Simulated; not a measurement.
GaSb: the effect of functional

Crystal: GaSb.

```
Sb Ga
1.0
    -2.73495    2.73495    1.58003
     2.73495   -2.73495    1.58003
     2.73495    2.73495   -1.58003
Sb Ga
1 1
Direct
  0.00000 0.00000 0.00000
  0.75000 0.25000 0.50000
```

Measurements of this composition are mostly on another form, of space group No. 216.

The cell isn't the ideal one: volume scaled by 0.98.

Alike in all runs:

| Property | Result |
| --- | --- |
| Program | unnamed code |
| Task | single point |
| Potentials or basis | all-electron LAPW, scalar-relativistic |
| Cutoff | 232 eV (chosen from the basis error) |
| Basis error allowed | 0.001 eV/atom |
| k mesh | 10 × 10 × 10 |
| Occupations | fermi-dirac, width 0.05 eV |
| Spin | no spin polarisation |

Problem. One run gave: pressure -0.4 GPa. Which functional did it use?
A. PBEsol
B. r2SCAN
C. LDA

Solution. B.

```csv
functional,pressure (GPa)
LDA,-3.3
PBEsol,-1.9
r2SCAN,-0.4
```

Wall times with 2 atoms in the input: PBEsol single point, 47 s; LDA single point, 52 s; r2SCAN single point, 59 s. They ran on one thread of Arm Neoverse V1. Each time covers all that its run computed. The hosts were shared, and the program was a development build.
